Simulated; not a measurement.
85Rb NMR of the central transition in RbHSeO₄

Cell: a Materials Project structure (computed, not necessarily an observed phase).

```
Rb H Se O
1.0
     4.59291    0.00000    0.00000
     0.07113    7.49954    0.00000
     2.17893    3.72281    9.59714
Rb H Se O
3 3 3 12
Cartesian
  0.0467 3.8177 0.0043
  4.1035 3.0989 6.4298
  2.7259 6.8448 3.1624
  2.5240 0.9729 0.0731
  2.1772 5.9068 6.5759
  4.6369 2.1611 3.0325
  2.2915 11.2079 9.5692
  4.7022 6.9156 6.3805
  2.1186 3.1692 3.2154
  3.4007 4.7159 8.9903
  3.4143 1.0533 0.5984
  6.2604 10.2989 8.3673
  0.5854 6.5957 1.2538
  3.5079 5.9004 5.8490
  3.3047 2.1459 3.7504
  5.3843 7.7259 5.1424
  1.4446 3.9903 4.4509
  5.8863 5.8590 7.0978
  0.9266 2.1167 2.5065
  4.2082 7.8660 7.6103
  2.6186 4.1098 1.9804
```

Atom numbers follow the list; atoms alike are taken as one site, whose name carries the number of the first.

All values are calculated (DFT, r2SCAN, plane waves and PAW, scalar-relativistic, 500 eV cutoff, Γ-centred 5×3×2 k-points, Fermi–Dirac smearing 0.02 eV), not measured.

85Rb has I = 5/2 and Q = 276.0 mb (Pyykkö 2018); at 14.1 T its Larmor frequency is ν₀ = 58.2 MHz. Only the quadrupole interaction is simulated: positions count from each site's isotropic chemical shift, and shift anisotropy, dipolar and J coupling are left out.

Problem. Give C_Q, η, the quadrupolar product P_Q = |C_Q|(1 + η²/3)^½, the second-order isotropic shift and the breadth of the pattern (static powder) for each Rb site.

Solution. 

| site | first shell | C_Q (MHz) | η | P_Q (MHz) | δ_QIS (ppm) | breadth (kHz) |
| --- | --- | --- | --- | --- | --- | --- |
| Rb1 | 10 O at 2.83–3.30 Å | 21.5 | 0.90 | 24.2 | -1041 | 453 |
| Rb2 | 10 O at 2.86–3.43 Å | 16.9 | 0.92 | 19.1 | -648 | 282 |
| Rb3 | 10 O at 2.88–3.43 Å | -15.9 | 0.64 | 17.0 | -510 | 214 |

δ_QIS = −(ν_Q²/30ν₀²)[I(I+1) − 3/4](1 + η²/3) × 10⁶ ppm with ν_Q = 3|C_Q|/[2I(2I−1)]; it falls as 1/B₀² in ppm, and the breadth as 1/B₀ in kHz.

The largest force is 0.4 eV/Å, so the atoms aren't at the calculated equilibrium and relaxing them would move these values. Without spin–orbit coupling (the program notes it for Rb) the gradients can shift by some per cent, and by up to a factor of two, as the program warns.

Time and hardware: the run behind this (21 atoms in its input) took 2.7 min (wall time) on one thread of Arm Neoverse V2. Launch command: `dft run input.yaml --threads 1 --pin off --max-ram 2560MiB --backend cpu --events-out ev --progress --plain --runs-dir out`. The host was shared, and the program was a development build.
